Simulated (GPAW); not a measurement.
# MnPt (P4/mmm) in GPAW: notebook, part 2 of 2

GPAW 26.7.0. The steps go on from the part before.

## (4) Single point, PBE, collinear spin, ferromagnetic start

run.py reads:

```python
from ase.dft.bandgap import bandgap
from ase.io import read, write
from ase.units import Bohr, GPa
from gpaw import GPAW, PW
from gpaw.elf import elf_from_dft_calculation

atoms = read('POSCAR')
atoms.set_initial_magnetic_moments([0.0, 4.0])

calc = GPAW(mode=PW(600),
            xc='PBE',
            kpts={'size': (9, 9, 7), 'gamma': True},
            occupations={'name': 'methfessel-paxton', 'order': 0, 'width': 0.020999999999999998},
            nbands=29,
            convergence={'density': 1e-05, 'energy': 1e-05},
            maxiter=150,
            txt='gpaw.txt')
atoms.calc = calc
energy = atoms.get_potential_energy()
forces = atoms.get_forces()
stress = atoms.get_stress()
calc.write('gs.gpw')
write('result.traj', atoms)
print(f'Energy: {energy:.6f} eV')
print('Forces (eV/A):')
print(forces.round(4))
print('Stress (GPa):', (stress / GPa).round(3))
print('Moments:', calc.get_magnetic_moments().round(3))
print('Fermi level:', round(calc.get_fermi_level(), 4), 'eV')
print(f'Gap: {bandgap(calc)[0]:.4f} eV, direct: {bandgap(calc, direct=True)[0]:.4f} eV')

# fields on the real-space grid
write('density.cube', atoms, data=calc.get_pseudo_density() * Bohr**3)
write('potential.cube', atoms, data=calc.get_electrostatic_potential())
write('spin.cube', atoms, data=(calc.get_pseudo_density(spin=0) - calc.get_pseudo_density(spin=1)) * Bohr**3)
write('elf.cube', atoms, data=elf_from_dft_calculation(calc).data)
```

POSCAR reads:

```
MnPt
1.0
    2.8300000000      0.0000000000      0.0000000000
    0.0000000000      2.8300000000      0.0000000000
    0.0000000000      0.0000000000      3.6600000000
Pt Mn
1 1
Direct
    0.5000000000      0.5000000000      0.5000000000
    0.0000000000      0.0000000000      0.0000000000
```

Potentials or basis: GPAW PAW data sets (gpaw-data 1.2.1), pw.

Command:

```console
$ OMP_NUM_THREADS=1 python run.py
```

gpaw.txt:

```text
__  _  _
 | _ |_)|_||  |
 |__||  | ||/\| - 26.7.0

Input parameters:
  mode=PW(ecut=600.0),
  convergence={'density': 1e-05, 'energy': 1e-05},
  kpts=MonkhorstPack(size=(9, 9, 7), gamma=True),
  maxiter=150,
  nbands=29,
  occupations=Occupations(name='methfessel-paxton', order=0, width=0.020999999999999998),
  xc=XC(name='PBE')

Diagonalizing LCAO Hamiltonian
Converting LCAO to pw mode
   .------.
  /|      |
 * |      |
 | |  Pt  |
 | .------.
 |/      /
 Mn-----*

Atoms  # Å, Bohr magnetons
|   | symbol |        x |        y |        z |    initial magnetic moments |
|---|--------|----------|----------|----------|-----------------------------|
| 0 |     Pt | 1.415000 | 1.415000 | 1.830000 | ( 0.0000,  0.0000,  0.0000) |
| 1 |     Mn | 0.000000 | 0.000000 | 0.000000 | ( 0.0000,  0.0000,  4.0000) |

Unit cell  # Å
| periodic |        x |        y |        z |  lengths |    angles |
|----------|----------|----------|----------|----------|-----------|
|      yes | 2.830000 | 0.000000 | 0.000000 | 2.830000 | 90.000000 |
|      yes | 0.000000 | 2.830000 | 0.000000 | 2.830000 | 90.000000 |
|      yes | 0.000000 | 0.000000 | 3.660000 | 3.660000 | 90.000000 |

Number of symmetries: 16
Symmetry operations  # r_c * U_cc + t_c -> r_c
|    | kind |            matrix            |
|----|------|------------------------------|
|  0 |  E   |  1, 0, 0,  0, 1, 0,  0, 0, 1 |
|  1 |  σ   |  1, 0, 0,  0, 1, 0,  0, 0,-1 |
|  2 |  σ   |  1, 0, 0,  0,-1, 0,  0, 0, 1 |
|  3 |  C2  |  1, 0, 0,  0,-1, 0,  0, 0,-1 |
|  4 |  σ   |  0, 1, 0,  1, 0, 0,  0, 0, 1 |
|  5 |  C2  |  0, 1, 0,  1, 0, 0,  0, 0,-1 |
|  6 |  C4  |  0, 1, 0, -1, 0, 0,  0, 0, 1 |
|  7 |  S4  |  0, 1, 0, -1, 0, 0,  0, 0,-1 |
|  8 |  C4  |  0,-1, 0,  1, 0, 0,  0, 0, 1 |
|  9 |  S4  |  0,-1, 0,  1, 0, 0,  0, 0,-1 |
| 10 |  σ   |  0,-1, 0, -1, 0, 0,  0, 0, 1 |
| 11 |  C2  |  0,-1, 0, -1, 0, 0,  0, 0,-1 |
| 12 |  σ   | -1, 0, 0,  0, 1, 0,  0, 0, 1 |
| 13 |  C2  | -1, 0, 0,  0, 1, 0,  0, 0,-1 |
| 14 |  C2  | -1, 0, 0,  0,-1, 0,  0, 0, 1 |
| 15 |  i   | -1, 0, 0,  0,-1, 0,  0, 0,-1 |

BZ-sampling:
  Number of BZ points: 567
  Number of IBZ points: 60

  Monkhorst-Pack size: [9, 9, 7]
  Monkhorst-Pack shift: [0, 0, 0]

K-points  # in reciprocal-cell coordinates
|     |                                coordinates |     weight |
|-----|--------------------------------------------|------------|
|   0 | (  0.00000000,   0.00000000,   0.00000000) | 0.00176367 |
|   1 | (  0.00000000,   0.00000000,   0.14285714) | 0.00352734 |
|   2 | (  0.00000000,   0.00000000,   0.28571429) | 0.00352734 |
|   3 | (  0.00000000,   0.00000000,   0.42857143) | 0.00352734 |
|   4 | (  0.11111111,   0.00000000,   0.00000000) | 0.00705467 |
|   5 | (  0.11111111,   0.00000000,   0.14285714) | 0.01410935 |
|   6 | (  0.11111111,   0.00000000,   0.28571429) | 0.01410935 |
|   7 | (  0.11111111,   0.00000000,   0.42857143) | 0.01410935 |
|   8 | (  0.11111111,   0.11111111,   0.00000000) | 0.00705467 |
|   9 | (  0.11111111,   0.11111111,   0.14285714) | 0.01410935 |
| ... |                                            |            |
|  59 | (  0.44444444,   0.44444444,   0.42857143) | 0.01410935 |

Plane wave coefficients: 1007
Cutoff: 600.0 eV

Spin-components: 2 (collinear spins)
Bands:           29
Projectors:      12
Spin-degeneracy: 1
Datatype:        complex128

Parallelization:
  kpt:    1
  domain: 1
  band:   1

Density:
  Valence electrons: 31.0
  Components: 2
  Grid points: [16 16 21]
  Charge: 0.0  # |e|

Potential:
  Grid points: [16 16 21]

species:
  Pt:
    name:    Platinum
    Z:       78.0
    valence: 16
    core:    62
    charge:  0.0  # [|e|]
    compensation charges:
      type: gauss
      rc: 0.41  # [Å]
      lmax: 2
    cutoffs:
      filter: 2.26  # [Å]
      core: 2.26  # [Å]
    projectors
    | kind |    occ | energy [eV] | rcut [Å] |
    |------|--------|-------------|----------|
    |   6s |  1.000 |      -5.628 |    1.307 |
    |   5p |  6.000 |     -56.051 |    1.371 |
    |   6p |  0.000 |      -0.845 |    1.371 |
    |   5d |  9.000 |      -6.153 |    1.307 |
    |    s |        |      21.583 |    1.307 |
    |    d |        |      21.058 |    1.307 |

    Using partial waves for Pt as LCAO basis

  Mn:
    name:    Manganese
    Z:       25.0
    valence: 15
    core:    10
    charge:  0.0  # [|e|]
    compensation charges:
      type: gauss
      rc: 0.38  # [Å]
      lmax: 2
    cutoffs:
      filter: 2.14  # [Å]
      core: 0.86  # [Å]
    projectors
    | kind |    occ | energy [eV] | rcut [Å] |
    |------|--------|-------------|----------|
    |   3s |  2.000 |     -85.859 |    1.275 |
    |   4s |  2.000 |      -5.106 |    1.275 |
    |   3p |  6.000 |     -54.597 |    1.281 |
    |   4p |  0.000 |      -1.371 |    1.281 |
    |   3d |  5.000 |      -6.771 |    1.138 |
    |    d |        |      20.441 |    1.138 |

    Using partial waves for Mn as LCAO basis

Reference energy: -531889.450840  # eV

eigensolver:
  PPCG
  Converge bands: occupied
  niter=2

density mixing:
  MSR1-Mixer
  Pratt-step length: 0.05
  Maximum mixing coefficient: 0.75
  Old densities: 10
  SVD Regularization: 0.005
  Good broyden scale: 1.0
  Trust region scale: 1.0
  Backstep threshold: 4.0
  History deletion threshold: 6.0
  Fourier metric: weight=20.0, sigma=0.015

occupation numbers:
  Methfessel-Paxton:
    width: 0.0210  # eV
    order: 0

poisson solver:
  ecut: 4800.0  # eV

xc functional:
  name: PBE with 2 nearest neighbor stencil

convergence criteria:
- Maximum integral of absolute [dens]ity change: 1e-05 electrons / valence electron
- Maximum [total energy] change in last 3 cyles: 1e-05 eV / valence electron
- Maximum integral of absolute [eigenst]ate change: 4e-08 eV^2 / valence electron
maximum number of iterations: 150

SCF iterations
|iter     | |      energy | eigst |  dens |  magmom |
|---------|-|-------------|-------|-------|---------|
|iter:   1| |  -18.540197 | +0.14 |       |  +4.0040|
|iter:   2| |  -17.208962 | -2.37 | -0.83 |  +3.9436|
|iter:   3| |  -16.792409 | -2.76 | -1.12 |  +3.9324|
|iter:   4| |  -16.673465 | -2.66 | -1.37 |  +3.9528|
|iter:   5| |  -16.671883 | -3.51 | -1.66 |  +3.9702|
|iter:   6| |  -16.689541 | -2.94 | -1.78 |  +4.0414|
|iter:   7| |  -16.691741 | -3.80 | -2.12 |  +4.0992|
|iter:   8| |  -16.691400 | -5.10 | -2.60 |  +4.1024|
|iter:   9| |  -16.691561 | -5.04 | -2.92 |  +4.1070|
|iter:  10| |  -16.691570c| -5.82 | -3.31 |  +4.1086|
|iter:  11| |  -16.691573c| -6.84 | -3.80 |  +4.1096|
|iter:  12| |  -16.691574c| -7.22 | -4.09 |  +4.1113|
|iter:  13| |  -16.691574c| -7.63c| -4.65 |  +4.1116|
|iter:  14| |  -16.691574c| -8.30c| -5.19c|  +4.1117|

Converged in 14 steps
Energy contributions relative to reference atoms: (reference = -531889.450840)

Energy contributions:
  Kinetic:           1.999906
  Coulomb:          -2.556909
  Zero:             -0.344014
  External:          0.000000
  Xc:              -15.790418
  Entropy:          -0.000277
  Spinorbit:         0.000000
  ----------------------------
  Free energy:     -16.691712
  Extrapolated:    -16.691574

dipole moment: (-6.340183, -6.340183, -8.199672)  # |e|*Ang

Total magnetic moment: (0.000000, 0.000000, 4.111691)

Local magnetic moments
|        x |        y |        z |
|----------|----------|----------|
| 0.000000 | 0.000000 | 0.345725 |  # Pt   0
| 0.000000 | 0.000000 | 3.606101 |  # Mn   1

Fermi level: 10.159
Eigenvalues  # (at kpt = [0.000, 0.000, 0.000])
| band index |      eig [eV] | occ [0-1] |      eig [eV] | occ [0-1] |
|------------|---------------|-----------|---------------|-----------|
|          0 |       -70.799 |     1.000 |       -66.745 |     1.000 |
|        ... |               |           |               |           |
|          8 |         4.135 |     1.000 |         4.835 |     1.000 |
|          9 |         4.314 |     1.000 |         4.874 |     1.000 |
|         10 |         6.884 |     1.000 |         7.832 |     1.000 |
|         11 |         6.884 |     1.000 |         7.832 |     1.000 |
|         12 |         7.533 |     1.000 |         9.075 |     1.000 |
|         13 |         8.171 |     1.000 |        10.622 |     0.000 |
|         14 |         8.829 |     1.000 |        11.839 |     0.000 |
|         15 |         9.721 |     1.000 |        12.703 |     0.000 |
|         16 |        10.090 |     1.000 |        12.809 |     0.000 |
|         17 |        10.090 |     1.000 |        12.809 |     0.000 |
|         18 |        13.076 |     0.000 |        13.473 |     0.000 |
|         19 |        20.507 |     0.000 |        21.171 |     0.000 |
|         20 |        20.686 |     0.000 |        21.171 |     0.000 |
|         21 |        20.686 |     0.000 |        21.834 |     0.000 |
|         22 |        27.002 |     0.000 |        26.973 |     0.000 |
|        ... |               |           |               |           |
|         28 |        36.323 |     0.000 |        36.147 |     0.000 |

No gap
No difference between direct/indirect transitions

Forces  # eV/Ang
|       x |       y |       z |
|---------|---------|---------|
| 0.00000 | 0.00000 | 0.00000 |  # Pt   0
| 0.00000 | 0.00000 | 0.00000 |  # Mn   1

Stress tensor  # eV/Ang^3
|         x |         y |         z |
|-----------|-----------|-----------|
| -0.033925 |  0.000000 |  0.000000 |
|  0.000000 | -0.033925 |  0.000000 |
|  0.000000 |  0.000000 | -0.014537 |

# Writing to gs.gpw (mode='')
```

Results:

| Property | Result |
| --- | --- |
| Free energy | -16.6917 eV |
| Pressure | 4.4 GPa |
| Band gap on the k mesh | none (metal or under the smearing width) |
| Net moment | 4.11 μB per cell |
| Site moments | Pt +0.35; Mn +3.61 μB |

Stress tensor (GPa, compression positive):
```
5.44 0.00 0.00
0.00 5.44 0.00
0.00 0.00 2.33
```

Levels at points of the mesh, in eV from the Fermi level:
Spin up:
```tsv
k point	band 16	band 17	band 18	band 19	band 20	band 21
(0.00, 0.00, 0.00)	-0.44	-0.07	-0.07	2.92	10.35	10.53
```
Spin down:
```csv
k point,band 9,band 10,band 11,band 12,band 13,band 14,band 15,band 16,band 17,band 18
"(0.00, 0.00, 0.00)",-5.32,-5.28,-2.33,-2.33,-1.08,0.46,1.68,2.54,2.65,2.65
```

The run has no spin-orbit coupling, so splittings on Pt are missing.

## (5) Summary

```csv
smearing,gap on the mesh (eV),pressure (GPa),moment (μB)
gaussian 0.019 eV,none,4.4,4.11
gaussian 0.02 eV,none,4.4,4.11
gaussian 0.021 eV,none,4.4,4.11
```

Alike in all rows: task single point; level PBE; potentials or basis GPAW PAW data sets (gpaw-data 1.2.1), pw; spin collinear, ferromagnetic start; cell as given; k mesh 9 × 9 × 7; cutoff (eV) 600.

Every run on the cell as given and a fine mesh finds a metal.

Total energies depend on the potentials used, so only differences within one code and one set of settings carry meaning.
